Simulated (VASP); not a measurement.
Runs of VASP 6.6.1 on MnAl15N16 (a cell with a defect). The cell holds a defect, 32 atoms: a = 6.220 Å, b = 6.220 Å, c = 9.960 Å, α = 90.00°, β = 90.00°, γ = 120.00°. 

```tsv
task	level	U	fixed moment (μB)	cell	k mesh	mesh quality	moment (μB)	largest force (eV/Å)
single point	PBEsol	-	4	as given	3 × 3 × 2	coarse	4.00	0.62
single point	PBEsol+U	Mn d U = 3.5 eV	-	as given	3 × 3 × 2	coarse	4.00	0.03
relaxation of the atoms	PBEsol+U	Mn d U = 3.5 eV	4	atoms relaxed from: atoms moved at random, drawn with an rms of 0.05 Å	3 × 3 × 2	coarse	4.00	0.03
single point	PBEsol+U	Mn d U = 5.5 eV	4	as given	3 × 3 × 2	coarse	4.00	(a)
single point	PBEsol+U	Mn d U = 3.5 eV	4	as given	4 × 4 × 2	not flagged	4.00	0.13
```

Alike in all rows: potentials or basis VASP PAW PBE potentials, release 64 (Mn_pv, Al, N); spin collinear, ferromagnetic start; cutoff (eV) 450; smearing gaussian 0.03 eV.

Task: Fill in the values left out.

Result: (a) 0.42.

Caveats: some runs use coarse meshes; the PAW data sets were made with another functional, which shifts forces and pressure a little; only a ferromagnetic start was run, and an antiferromagnetic order may lie lower in energy; the total moment is fixed, so each spin has its own Fermi level (some runs).

Wall times with 32 atoms in the input: PBEsol single point, 10 min; PBEsol+U single point (3 runs), 11 to 27 min each; PBEsol+U relaxation, 58 min. They ran on one MPI rank of Intel Xeon 6975P-C (Granite Rapids). Launch command: `mpirun -np 1 vasp_std > vasp.out`. This isn't a like-for-like benchmark. The hosts were shared with other jobs.
